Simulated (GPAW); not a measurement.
# SiC (Moissanite 3C) (F-43m) in GPAW: notebook

Aim: see how the results for SiC (Moissanite 3C) move with the level of theory and the settings. Levels: rSCAN+D3(BJ), AM05, PBE, TASK. Tasks: gruneisen, band structure.

Program: GPAW 26.7.0. These are calculated values, not measurements. Logs are shortened: lines on timing, memory, paths and dates and some standing lists are left out, and cuts for length are marked. The log counts tension as positive stress, the text compression.

**The experiment to reproduce.**

“Insight into the structural, elastic and electronic properties of a new orthorhombic 6O-SiC polytype”, 2020, pmc:7200658 quotes, for a bulk crystal of SiC: band gap 2.4 eV (indirect).

The runs below are set against these values where they give the same quantity.

**1. Starting point**

The structure is cubic, space group F-43m (No. 216). Conventional cell: a = 4.358 Å, b = 4.358 Å, c = 4.358 Å, α = 90.00°, β = 90.00°, γ = 90.00°. Si (site symmetry -43m) has 4 C at 1.89 Å as nearest neighbours. Around C (site symmetry -43m) lie 4 Si at 1.89 Å.

**2. Gruneisen, rSCAN+D3(BJ)**

File run.py:

```python
import json
import numpy as np
from ase import Atoms
from ase.calculators.mixing import SumCalculator
from ase.constraints import FixSymmetry
from ase.filters import FrechetCellFilter
from ase.io import read, write
from ase.optimize import BFGS
from dftd3.ase import DFTD3
from phonopy import Phonopy
from phonopy.structure.atoms import PhonopyAtoms
from gpaw import GPAW, PW

atoms = read('SiC.xyz')

calc = GPAW(mode=PW(800),
            xc='MGGA_X_RSCAN+MGGA_C_RSCAN',
            kpts={'size': (7, 7, 7), 'gamma': True},
            occupations={'name': 'fermi-dirac', 'width': 0.05},
            nbands=11,
            convergence={'density': 1e-06, 'eigenstates': 1e-09},
            maxiter=150,
            txt='gpaw.txt')
atoms.calc = SumCalculator([calc, DFTD3(method='rscan', damping='d3bj')])
atoms.set_constraint(FixSymmetry(atoms))
BFGS(FrechetCellFilter(atoms), trajectory='relax.traj', logfile='-').run(fmax=0.005, steps=40)
atoms.set_constraint()
energy = atoms.get_potential_energy()
forces = atoms.get_forces()
stress = atoms.get_stress()
calc.write('gs.gpw')
write('result.traj', atoms)
print('Cell:', atoms.cell.cellpar().round(4))
print(atoms.get_scaled_positions().round(5))

def force_constants(scale):
    unit = PhonopyAtoms(symbols=atoms.get_chemical_symbols(), cell=atoms.cell[:] * scale**(1 / 3),
                        scaled_positions=atoms.get_scaled_positions())
    ph = Phonopy(unit, supercell_matrix=np.diag([1, 1, 1]), primitive_matrix=np.eye(3), symprec=1e-4)
    ph.generate_displacements(distance=0.01)
    forces = []
    for i, sc in enumerate(ph.supercells_with_displacements):
        a = Atoms(sc.symbols, cell=sc.cell, scaled_positions=sc.scaled_positions, pbc=True)
        c = GPAW(mode=PW(680),
                 xc='MGGA_X_RSCAN+MGGA_C_RSCAN',
                 kpts={'size': (7, 7, 7), 'gamma': True},
                 occupations={'name': 'fermi-dirac', 'width': 0.05},
                 nbands=11,
                 convergence={'density': 1e-06, 'eigenstates': 1e-09},
                 maxiter=150,
                 txt=f'disp-{scale:.3f}-{i:02d}.txt')
        a.calc = SumCalculator([c, DFTD3(method='rscan', damping='d3bj')])
        f = a.get_forces()
        forces.append(f - f.mean(axis=0))
        print(f'displacement {i}: drift', f.mean(axis=0).round(5), flush=True)
    ph.forces = forces
    ph.produce_force_constants()
    ph.symmetrize_force_constants()
    return ph

qpoints = [[0.0, 0.0, 0.0]]
results = {}
for scale in [0.99, 1.0, 1.01]:
    ph = force_constants(scale)
    ph.run_qpoints(qpoints)
    nu = ph.qpoints.frequencies * 33.35641  # THz to cm^-1
    results[f'{scale:.3f}'] = nu.tolist()
    for qp, f in zip(qpoints, nu):
        print(scale, np.round(qp, 4), f.round(2))

lo, mid, hi = (np.array(results[x]) for x in ('0.990', '1.000', '1.010'))
gamma = np.where(abs(mid) > 5, -(hi - lo) / (np.log(1.01 / 0.99) * np.where(abs(mid) > 5, mid, 1)), 0)
results['gamma'] = gamma.tolist()
print('Mode Grueneisen parameters:')
print(gamma.round(3))
json.dump(results, open('phonons.json', 'w'))
```

File SiC.xyz:

```xyz
2
Lattice="0.0000000000 2.1790000000 2.1790000000 2.1790000000 0.0000000000 2.1790000000 2.1790000000 2.1790000000 0.0000000000" Properties=species:S:1:pos:R:3 pbc="T T T"
Si     0.0000000000      0.0000000000      0.0000000000
C      3.2685000000      3.2685000000      3.2685000000
```

Potentials or basis: GPAW PAW data sets (gpaw-data 1.2.1), pw.

On the command line:

```bash
> OMP_NUM_THREADS=1 python run.py
```

gpaw.txt:

```text
__  _  _
 | _ |_)|_||  |
 |__||  | ||/\| - 26.7.0

Input parameters:
  mode=PW(ecut=800.0),
  convergence={'density': 1e-06, 'eigenstates': 1e-09},
  kpts=MonkhorstPack(size=(7, 7, 7), gamma=True),
  maxiter=150,
  nbands=11,
  occupations=Occupations(name='fermi-dirac', width=0.05),
  xc=XC(name='MGGA_X_RSCAN+MGGA_C_RSCAN')

Diagonalizing LCAO Hamiltonian
Converting LCAO to pw mode

                 C

       Si

Atoms  # Å, Bohr magnetons
|   | symbol |        x |        y |        z |    initial magnetic moments |
|---|--------|----------|----------|----------|-----------------------------|
| 0 |     Si | 0.000000 | 0.000000 | 0.000000 | ( 0.0000,  0.0000,  0.0000) |
| 1 |      C | 3.268500 | 3.268500 | 3.268500 | ( 0.0000,  0.0000,  0.0000) |

Unit cell  # Å
| periodic |        x |        y |        z |  lengths |    angles |
|----------|----------|----------|----------|----------|-----------|
|      yes | 0.000000 | 2.179000 | 2.179000 | 3.081571 | 60.000000 |
|      yes | 2.179000 | 0.000000 | 2.179000 | 3.081571 | 60.000000 |
|      yes | 2.179000 | 2.179000 | 0.000000 | 3.081571 | 60.000000 |

Number of symmetries: 24
Symmetry operations  # r_c * U_cc + t_c -> r_c
|    | kind |            matrix            |
|----|------|------------------------------|
|  0 |  E   |  1, 0, 0,  0, 1, 0,  0, 0, 1 |
|  1 |  σ   |  1, 0, 0,  0, 0, 1,  0, 1, 0 |
|  2 |  σ   |  1, 0,-1,  0, 1,-1,  0, 0,-1 |
|  3 |  C3  |  1, 0,-1,  0, 0,-1,  0, 1,-1 |
|  4 |  C3  |  1,-1, 0,  0,-1, 1,  0,-1, 0 |
|  5 |  σ   |  1,-1, 0,  0,-1, 0,  0,-1, 1 |
|  6 |  σ   |  0, 1, 0,  1, 0, 0,  0, 0, 1 |
|  7 |  C3  |  0, 1, 0,  0, 0, 1,  1, 0, 0 |
|  8 |  C2  |  0, 1,-1,  1, 0,-1,  0, 0,-1 |
|  9 |  S4  |  0, 1,-1,  0, 0,-1,  1, 0,-1 |
| 10 |  C3  |  0, 0, 1,  1, 0, 0,  0, 1, 0 |
| 11 |  σ   |  0, 0, 1,  0, 1, 0,  1, 0, 0 |
| 12 |  S4  |  0, 0,-1,  1, 0,-1,  0, 1,-1 |
| 13 |  C3  |  0, 0,-1,  0, 1,-1,  1, 0,-1 |
| 14 |  S4  |  0,-1, 1,  1,-1, 0,  0,-1, 0 |
| 15 |  C2  |  0,-1, 1,  0,-1, 0,  1,-1, 0 |
| 16 |  C3  |  0,-1, 0,  1,-1, 0,  0,-1, 1 |
| 17 |  S4  |  0,-1, 0,  0,-1, 1,  1,-1, 0 |
| 18 |  S4  | -1, 1, 0, -1, 0, 1, -1, 0, 0 |
| 19 |  C3  | -1, 1, 0, -1, 0, 0, -1, 0, 1 |
| 20 |  C3  | -1, 0, 1, -1, 1, 0, -1, 0, 0 |
| 21 |  S4  | -1, 0, 1, -1, 0, 0, -1, 1, 0 |
[... 181 lines left out ...]
Gap: 1.991 eV
Transition (v -> c):
  (s=0, k=0, n=3, [0.00, 0.00, 0.00]) -> (s=0, k=16, n=4, [0.43, 0.43, 0.00])
Direct/indirect transitions are different
Direct gap: 5.210 eV
Transition at: (s=0, k=16, n=3, [0.43, 0.43, 0.00])

Stress tensor  # eV/Ang^3
|        x |        y |        z |
|----------|----------|----------|
| 0.001441 | 0.000000 | 0.000000 |
| 0.000000 | 0.001441 | 0.000000 |
| 0.000000 | 0.000000 | 0.001441 |

Forces  # eV/Ang
|       x |        y |       z |
|---------|----------|---------|
| 0.00000 | -0.00000 | 0.00000 |  # Si   0
| 0.00000 |  0.00000 | 0.00000 |  # C    1

Interpolating wave functions to new cell

                 C

       Si

Atoms  # Å, Bohr magnetons
|   | symbol |        x |        y |        z |    initial magnetic moments |
|---|--------|----------|----------|----------|-----------------------------|
| 0 |     Si | 0.000000 | 0.000000 | 0.000000 | ( 0.0000,  0.0000,  0.0000) |
| 1 |      C | 3.264216 | 3.264216 | 3.264216 | ( 0.0000,  0.0000,  0.0000) |

Unit cell  # Å
| periodic |        x |        y |        z |  lengths |    angles |
|----------|----------|----------|----------|----------|-----------|
|      yes | 0.000000 | 2.176144 | 2.176144 | 3.077533 | 60.000000 |
|      yes | 2.176144 | 0.000000 | 2.176144 | 3.077533 | 60.000000 |
|      yes | 2.176144 | 2.176144 | 0.000000 | 3.077533 | 60.000000 |

Number of symmetries: 24
Symmetry operations  # r_c * U_cc + t_c -> r_c
|    | kind |            matrix            |
|----|------|------------------------------|
|  0 |  E   |  1, 0, 0,  0, 1, 0,  0, 0, 1 |
|  1 |  σ   |  1, 0, 0,  0, 0, 1,  0, 1, 0 |
|  2 |  σ   |  1, 0,-1,  0, 1,-1,  0, 0,-1 |
|  3 |  C3  |  1, 0,-1,  0, 0,-1,  0, 1,-1 |
|  4 |  C3  |  1,-1, 0,  0,-1, 1,  0,-1, 0 |
|  5 |  σ   |  1,-1, 0,  0,-1, 0,  0,-1, 1 |
|  6 |  σ   |  0, 1, 0,  1, 0, 0,  0, 0, 1 |
|  7 |  C3  |  0, 1, 0,  0, 0, 1,  1, 0, 0 |
|  8 |  C2  |  0, 1,-1,  1, 0,-1,  0, 0,-1 |
|  9 |  S4  |  0, 1,-1,  0, 0,-1,  1, 0,-1 |
| 10 |  C3  |  0, 0, 1,  1, 0, 0,  0, 1, 0 |
| 11 |  σ   |  0, 0, 1,  0, 1, 0,  1, 0, 0 |
| 12 |  S4  |  0, 0,-1,  1, 0,-1,  0, 1,-1 |
| 13 |  C3  |  0, 0,-1,  0, 1,-1,  1, 0,-1 |
| 14 |  S4  |  0,-1, 1,  1,-1, 0,  0,-1, 0 |
| 15 |  C2  |  0,-1, 1,  0,-1, 0,  1,-1, 0 |
| 16 |  C3  |  0,-1, 0,  1,-1, 0,  0,-1, 1 |
| 17 |  S4  |  0,-1, 0,  0,-1, 1,  1,-1, 0 |
| 18 |  S4  | -1, 1, 0, -1, 0, 1, -1, 0, 0 |
| 19 |  C3  | -1, 1, 0, -1, 0, 0, -1, 0, 1 |
| 20 |  C3  | -1, 0, 1, -1, 1, 0, -1, 0, 0 |
| 21 |  S4  | -1, 0, 1, -1, 0, 0, -1, 1, 0 |
[... 171 lines left out ...]
Eigenvalues  # (at kpt = [0.000, 0.000, 0.000])
| band index |      eig [eV] | occ [0-2] |
|------------|---------------|-----------|
|          0 |        -8.084 |     2.000 |
|          1 |         8.102 |     2.000 |
|          2 |         8.102 |     2.000 |
|          3 |         8.102 |     2.000 |
|          4 |        15.044 |     0.000 |
|          5 |        15.947 |     0.000 |
|          6 |        15.947 |     0.000 |
|          7 |        15.947 |     0.000 |
|          8 |        23.285 |     0.000 |
|          9 |        23.285 |     0.000 |
|         10 |        25.939 |     0.000 |

Gap: 1.989 eV
Transition (v -> c):
  (s=0, k=0, n=3, [0.00, 0.00, 0.00]) -> (s=0, k=16, n=4, [0.43, 0.43, 0.00])
Direct/indirect transitions are different
Direct gap: 5.215 eV
Transition at: (s=0, k=16, n=3, [0.43, 0.43, 0.00])

Stress tensor  # eV/Ang^3
|         x |         y |         z |
|-----------|-----------|-----------|
| -0.004207 | -0.000000 |  0.000000 |
| -0.000000 | -0.004207 |  0.000000 |
|  0.000000 |  0.000000 | -0.004207 |

Forces  # eV/Ang
|        x |        y |        z |
|----------|----------|----------|
| -0.00000 |  0.00000 | -0.00000 |  # Si   0
|  0.00000 | -0.00000 |  0.00000 |  # C    1

Interpolating wave functions to new cell

                 C

       Si

Atoms  # Å, Bohr magnetons
|   | symbol |        x |        y |        z |    initial magnetic moments |
|---|--------|----------|----------|----------|-----------------------------|
| 0 |     Si | 0.000000 | 0.000000 | 0.000000 | ( 0.0000,  0.0000,  0.0000) |
| 1 |      C | 3.254852 | 3.254852 | 3.254852 | ( 0.0000,  0.0000,  0.0000) |

Unit cell  # Å
| periodic |        x |        y |         z |  lengths |    angles |
|----------|----------|----------|-----------|----------|-----------|
|      yes | 0.000000 | 2.169901 |  2.169901 | 3.068704 | 60.000000 |
|      yes | 2.169901 | 0.000000 |  2.169901 | 3.068704 | 60.000000 |
|      yes | 2.169901 | 2.169901 | -0.000000 | 3.068704 | 60.000000 |

Number of symmetries: 24
Symmetry operations  # r_c * U_cc + t_c -> r_c
|    | kind |            matrix            |
|----|------|------------------------------|
|  0 |  E   |  1, 0, 0,  0, 1, 0,  0, 0, 1 |
|  1 |  σ   |  1, 0, 0,  0, 0, 1,  0, 1, 0 |
|  2 |  σ   |  1, 0,-1,  0, 1,-1,  0, 0,-1 |
|  3 |  C3  |  1, 0,-1,  0, 0,-1,  0, 1,-1 |
|  4 |  C3  |  1,-1, 0,  0,-1, 1,  0,-1, 0 |
|  5 |  σ   |  1,-1, 0,  0,-1, 0,  0,-1, 1 |
|  6 |  σ   |  0, 1, 0,  1, 0, 0,  0, 0, 1 |
|  7 |  C3  |  0, 1, 0,  0, 0, 1,  1, 0, 0 |
|  8 |  C2  |  0, 1,-1,  1, 0,-1,  0, 0,-1 |
|  9 |  S4  |  0, 1,-1,  0, 0,-1,  1, 0,-1 |
| 10 |  C3  |  0, 0, 1,  1, 0, 0,  0, 1, 0 |
| 11 |  σ   |  0, 0, 1,  0, 1, 0,  1, 0, 0 |
| 12 |  S4  |  0, 0,-1,  1, 0,-1,  0, 1,-1 |
| 13 |  C3  |  0, 0,-1,  0, 1,-1,  1, 0,-1 |
| 14 |  S4  |  0,-1, 1,  1,-1, 0,  0,-1, 0 |
| 15 |  C2  |  0,-1, 1,  0,-1, 0,  1,-1, 0 |
| 16 |  C3  |  0,-1, 0,  1,-1, 0,  0,-1, 1 |
| 17 |  S4  |  0,-1, 0,  0,-1, 1,  1,-1, 0 |
| 18 |  S4  | -1, 1, 0, -1, 0, 1, -1, 0, 0 |
| 19 |  C3  | -1, 1, 0, -1, 0, 0, -1, 0, 1 |
| 20 |  C3  | -1, 0, 1, -1, 1, 0, -1, 0, 0 |
| 21 |  S4  | -1, 0, 1, -1, 0, 0, -1, 1, 0 |
[... 133 lines left out ...]
SCF iterations
|iter     | |      energy | eigst |  dens |
|---------|-|-------------|-------|-------|
|iter:   1| |  -27.671122 | -0.85 |       |
|iter:   2| |  -21.436898 | -1.15 | -1.84 |
|iter:   3| |  -21.436900 | -4.25 | -2.45 |
|iter:   4| |  -21.436852c| -5.02 | -2.49 |
|iter:   5| |  -21.436880c| -5.01 | -2.67 |
|iter:   6| |  -21.436893c| -6.19 | -2.94 |
|iter:   7| |  -21.436903c| -5.75 | -3.02 |
|iter:   8| |  -21.436903c| -7.86 | -3.20 |
|iter:   9| |  -21.436905c| -6.76 | -3.22 |
|iter:  10| |  -21.436905c| -7.55 | -3.44 |
|iter:  11| |  -21.436905c| -8.45 | -3.52 |
|iter:  12| |  -21.436905c| -7.50 | -3.61 |
|iter:  13| |  -21.436905c| -8.19 | -4.01 |
|iter:  14| |  -21.436905c| -9.48c| -5.12 |
|iter:  15| |  -21.436905c|-10.28c| -5.94 |
|iter:  16| |  -21.436905c|-11.12c| -6.69c|

Converged in 16 steps
Energy contributions relative to reference atoms: (reference = -8913.972366)

Energy contributions:
  Kinetic:          14.112497
  Coulomb:         -11.243364
  Zero:             -0.034189
  External:          0.000000
  Xc:              -24.271849
  Entropy:          -0.000000
  Spinorbit:         0.000000
  ----------------------------
  Free energy:     -21.436905
  Extrapolated:    -21.436905

dipole moment: (-8.031295, -8.031295, -8.031295)  # |e|*Ang

Fermi level: 9.236
Eigenvalues  # (at kpt = [0.000, 0.000, 0.000])
| band index |      eig [eV] | occ [0-2] |
|------------|---------------|-----------|
|          0 |        -8.055 |     2.000 |
|          1 |         8.200 |     2.000 |
|          2 |         8.200 |     2.000 |
|          3 |         8.200 |     2.000 |
|          4 |        15.252 |     0.000 |
|          5 |        16.109 |     0.000 |
|          6 |        16.109 |     0.000 |
|          7 |        16.109 |     0.000 |
|          8 |        23.436 |     0.000 |
|          9 |        23.436 |     0.000 |
|         10 |        26.179 |     0.000 |

Gap: 1.986 eV
Transition (v -> c):
  (s=0, k=0, n=3, [0.00, 0.00, 0.00]) -> (s=0, k=16, n=4, [0.43, 0.43, 0.00])
Direct/indirect transitions are different
Direct gap: 5.228 eV
Transition at: (s=0, k=16, n=3, [0.43, 0.43, 0.00])

Stress tensor  # eV/Ang^3
|         x |         y |         z |
|-----------|-----------|-----------|
| -0.016884 | -0.000000 | -0.000000 |
| -0.000000 | -0.016884 |  0.000000 |
| -0.000000 |  0.000000 | -0.016884 |

Forces  # eV/Ang
|        x |        y |        z |
|----------|----------|----------|
| -0.00000 | -0.00000 |  0.00000 |  # Si   0
|  0.00000 |  0.00000 | -0.00000 |  # C    1

# Writing to gs.gpw (mode='')
```

Run time: 3 min. Hardware: 1 thread of Intel Xeon 6975P-C (Granite Rapids), shared host; peak memory 0.54 GiB.

Results:

```yaml
Free_energy: -21.7759 eV
Relaxed_volume: 10.22 Å³/atom
Relaxed_cell: a = 3.069 Å, b = 3.069 Å, c = 3.069 Å, α = 60.00°, β = 60.00°, γ = 60.00°
Space_group_after_relaxing_to_0.05_Å: F-43m (No. 216)
Pressure_after_relaxing: 0.0 GPa
Band_gap_on_the_k_mesh: 1.99 eV, indirect (least direct gap 5.23 eV)
Highest_phonon_frequency_at_Γ_LO-TO_splitting_left_out: 811 cm⁻¹
Dispersion_energy_per_atom: -0.170 eV
```

Final structure:
```cif
data_structure
_symmetry_space_group_name_H-M 'P 1'
_symmetry_Int_Tables_number 1
_cell_length_a 3.0687
_cell_length_b 3.0687
_cell_length_c 3.0687
_cell_angle_alpha 60.000
_cell_angle_beta 60.000
_cell_angle_gamma 60.000
_cell_volume 20.43
loop_
_atom_site_label
_atom_site_type_symbol
_atom_site_fract_x
_atom_site_fract_y
_atom_site_fract_z
_atom_site_occupancy
Si1 Si 0.00000 0.00000 0.00000 1
C1 C 0.75000 0.75000 0.75000 1
```

Levels at points of the mesh, in eV from the valence-band top:
```csv
k point,band 2,band 3,band 4,band 5,band 6,band 7
"(0.00, 0.00, 0.00)",0.00,0.00,0.00,7.05,7.91,7.91
```

Phonon frequencies in cm⁻¹ (negative: imaginary):
| q point | frequencies |
| --- | --- |
| (0.000, 0.000, 0.000) | 0 0 0 811 811 811 |

Mode Grüneisen parameters of phonons at Γ, in order of frequency: 1.13, 1.13, 1.13

Caveat: the cutoff is short for stress and forces, so pressures can be off by a GPa or more; the density grid can change from cell to cell, which puts small steps into energies and stress; the LO-TO splitting is left out; the PAW data sets were made with another functional, which shifts forces and pressure a little; an odd mesh through Γ misses points on the zone boundary, where band edges often lie.

[end of part 1 of 2]
